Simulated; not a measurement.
Ge2Mo, 3 atoms in the cell. Symmetry: I4/mmm, No. 139, tetragonal system. The conventional cell has a = 3.320 Å, b = 3.320 Å, c = 8.186 Å, α = 90.00°, β = 90.00°, γ = 90.00°. Mo (site symmetry 4/mmm) is surrounded by 10 Ge at 2.70 to 2.77 Å. Around Ge (site symmetry 4mm) lie 5 Ge at 2.65 to 2.76 Å and 5 Mo at 2.70 to 2.77 Å. The cell comes from a database or a generator and needn't be the stable form of this composition.

```yaml
Program: an electronic-structure code
Task: single point
Functional: PBE
Potentials_or_basis: built-in PAW
Cutoff: "420 eV (not typed: the program's choice for these potentials)"
k_mesh: 11 × 11 × 11
Occupations: gaussian, width 0.015 eV
Spin: no spin polarisation
```

Potentials or basis: built-in PAW.

Run with:

```console
$ dft run input.yaml --threads 2 --pin off --max-ram 5632MiB --backend cpu --events-out ev --progress --plain --runs-dir out
```

Hardware: 2 threads of Arm Neoverse V1 (shared host).

Q: How long does it take, and how much memory?

A: Run time: 4.2 s on 2 threads of Arm Neoverse V1 (shared host), peak memory 0.4 GiB. Counts: scf iterations 6, plane waves 897, k points 126, bands 26.
